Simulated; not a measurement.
## YSe at several levels of theory

One geometry, relaxed with PBE, and single points on it; plane waves with PAW potentials, scalar-relativistic unless the row names spin-orbit coupling. No spin polarisation. Meshes are on the primitive cell of 2 atoms. Gaps are the least over mesh and band path; pressure is positive in compression. Smearing is Gaussian, 0.10 eV.

Space group Fm-3m (No. 225). a = 5.770 Å, b = 5.770 Å, c = 5.770 Å, α = 90.00°, β = 90.00°, γ = 90.00°
```
atom site symmetry x y z
   Y    4a m-3m  0.0000  0.0000  0.0000
  Se    4b m-3m  0.5000  0.0000  0.0000
```

```csv
level,cutoff (eV),k mesh,gap (eV),pressure (GPa),rough cost with bands (core-min)
PBE,420,12×12×12,0,0.0,0.3
```

Problem. What do r2SCAN, PBE with spin-orbit coupling, PBEsol give on the same cell?

Solution.
```tsv
level	cutoff (eV)	k mesh	gap (eV)	pressure (GPa)	rough cost with bands (core-min)
r2SCAN	500	12×12×12	0	-0.5	0.4
PBE with spin-orbit coupling	420	12×12×12	0	0.0	0.4
PBEsol	420	12×12×12	0	-3.3	0.3
```

Spin polarisation was left out, and a magnetic state may lie lower.